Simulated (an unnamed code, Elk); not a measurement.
Deep levels in Th

```
Th
1.0
    -2.05500    2.05500    2.05500
     2.05500   -2.05500    2.05500
     2.05500    2.05500   -2.05500
Th
1
Cartesian
  0.0000 0.0000 0.0000
```

The geometry is COD entry 9008553, unchecked; take it as a test cell.

Method: DFT, PBE, all-electron APW+lo, Dirac cores, scalar-relativistic bands (Elk 11.2.3 with local patches).

Sampling and basis: a Γ-centred 10×10×10 k mesh, Fermi–Dirac smearing of 0.0272 eV, R·Kmax = 8 on the mean sphere radius, lmax = 10, no spin polarisation; local orbitals for empty d or f shells were added to the species files; the unnamed code's LAPW agrees with Elk's plain run of this crystal in finding no gap (where the two part, Elk's levels and gaps are left out).

Levels are Kohn–Sham eigenvalues in eV below the Fermi level. Cores are solved by the Dirac equation on point nuclei, without Breit or QED terms; the bands are scalar-relativistic. These are initial-state values: measured binding energies are usually larger (except deep s levels of the heaviest atoms), while splittings and shifts carry over better.

Problem. List the core levels of Th.

Solution. 1s 109812.2, 2s 20335.0, 2p1/2 19589.3, 2p3/2 16154.3, 3s 5090.6, 3p1/2 4753.1, 3p3/2 3966.2, 3d3/2 3429.4, 3d5/2 3268.1, 4s 1274.94, 4p1/2 1124.10, 4p3/2 921.31, 4d3/2 680.40, 4d5/2 642.92, 4f5/2 326.94, 4f7/2 317.39, 5s 275.62, 5p1/2 218.28, 5p3/2 171.84.

Problem. What are the spin–orbit splittings of the core shells of Th?

Solution. 2p 3435.0 eV, 3p 786.9 eV, 3d 161.3 eV, 4p 202.8 eV, 4d 37.5 eV, 4f 9.6 eV, 5p 46.4 eV.

Wall-clock times: unnamed code, 6.5 s on one thread (processor not recorded). Some hosts were shared with other jobs. The unnamed code was a development build.
